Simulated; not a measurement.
Molecular dynamics on a 1×1×1 supercell (4 atoms) of HgI (I4/mmm), relaxed with r2SCAN+rVV10. Forces come from PBE in a PAW code: constant energy and volume (NVE), velocities drawn at 600 K, steps of 3 fs. Computed, non-magnetic; the trajectory is short and the cell small, so nothing here is a converged average.

```yaml
crystal:
  lattice:
    - [-2.4450441846, 2.4450441846, 5.8763562819]
    - [2.4450441846, -2.4450441846, 5.8763562819]
    - [2.4450441846, 2.4450441846, -5.8763562819]
  atoms:
    - { symbol: Hg, position: [0.1111498553, 0.1111498553, 0.0] }
    - { symbol: Hg, position: [0.8888501447, 0.8888501447, 0.0] }
    - { symbol: I, position: [0.346694707, 0.346694707, 0.0] }
    - { symbol: I, position: [0.653305293, 0.653305293, 0.0] }
kpoints:
  mp_grid: { grid: [4, 4, 4] }
hamiltonian:
  xc: pbe
scf:
  occupations: { method: fermi_dirac, width: 0.052 }
md:
  ensemble: nve
  temperature: 600
  timestep: 3.0
  n_steps: 20
  initial_velocities: maxwell_boltzmann
  seed: 4554
```

Run as `dft run input.yaml --threads 4 --pin off --max-ram 3686MiB --backend cpu --events-out ev --progress --plain --runs-dir out`.

**Question.** What wall time did it need on 4 threads of Arm Neoverse N1 (shared host), load about 0.8 per core, and what peak of host memory did it reach?

**Answer.** About 96 s, with a peak of 0.66 GiB.

```tsv
step	t (fs)	T (K)	free energy F from step 0 (meV/atom)	kinetic energy (meV/atom)	largest force (eV/Å)
0	0	600	0.0	58.2	0.17
1	3	597	0.3	57.9	0.18
2	6	592	0.7	57.4	0.23
3	9	586	1.4	56.8	0.28
4	12	578	2.1	56.0	0.33
5	15	569	3.0	55.1	0.39
6	18	558	4.1	54.1	0.44
7	21	546	5.3	52.9	0.49
8	24	533	6.5	51.7	0.54
9	27	520	7.8	50.4	0.58
10	30	507	9.1	49.1	0.62
11	33	494	10.3	47.9	0.66
12	36	481	11.5	46.6	0.69
13	39	470	12.7	45.5	0.72
14	42	459	13.7	44.5	0.74
15	45	450	14.5	43.6	0.76
16	48	443	15.3	42.9	0.77
17	51	437	15.8	42.4	0.77
18	54	433	16.2	42.0	0.77
19	57	431	16.4	41.7	0.76
20	60	430	16.5	41.7	0.74
```

The temperature goes from 600 K to 430 K in 60 fs. The conserved energy stays within 0.02 meV an atom. 

Positions (Å) and forces (eV/Å) at step 20:
```
Hg  -0.011   0.200   1.329     0.006  -0.135  -0.630
Hg  -0.003  -0.094  10.450     0.004   0.057   0.310
I    0.018  -0.029   4.005    -0.018  -0.131   0.730
I    0.005  -0.138   7.705     0.007   0.210  -0.409
```
